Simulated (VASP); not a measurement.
Input of a VASP 6.6.1 run:

The input INCAR:

```
ALGO = Fast ; EDIFF = 1E-6
ENCUT = 520 ; GGA = PE
ISIF = 2 ; ISMEAR = 0
LASPH = T ; LCHARG = F
LREAL = F ; LWAVE = F
NBANDS = 46 ; NELM = 100
PREC = Accurate ; SIGMA = 0.05
```

KPOINTS

```
k-points
0
Gamma
  6 6 6
```

File POSCAR:

```
Zn3CdSe4
1.0
    5.8487265174      0.0000000000      0.0000000000
    0.0000000000      5.8487265174      0.0000000000
    0.0000000000      0.0000000000      5.8487265174
Zn Cd Se
3 1 4
Direct
   -0.0107119779      0.4987886718      0.4987886718
    0.4987886718      0.4987886718     -0.0107119779
    0.4987886718     -0.0107119779      0.4987886718
    0.0103649535      0.0103649535      0.0103649535
    0.7379034591      0.7379034591      0.2525717002
    0.7379034591      0.2525717002      0.7379034591
    0.2525717002      0.7379034591      0.7379034591
    0.2677411789      0.2677411789      0.2677411789
```

Potentials or basis: VASP PAW PBE potentials, release 64 (Zn, Cd, Se).

Launch:

```bash
$ cat potpaw_PBE.64/Zn/POTCAR potpaw_PBE.64/Cd/POTCAR potpaw_PBE.64/Se/POTCAR > POTCAR
$ mpirun -np 1 vasp_std > vasp.out
```

What does it give for the largest force?

0.162 eV/Å.

Estimate the pressure.

0.2 GPa.

What does it give for the band gap on the k mesh?

0.92 eV, direct.

Stress tensor (GPa, compression positive):
```
0.16 0.12 0.12
0.12 0.16 0.12
0.12 0.12 0.16
```

Time and hardware: the PBE single point behind this (8 atoms in its input) took 9.9 min of wall time on one MPI rank of Intel Xeon Platinum 8175M (Skylake/Cascade Lake). The host was shared, so the time is rough.
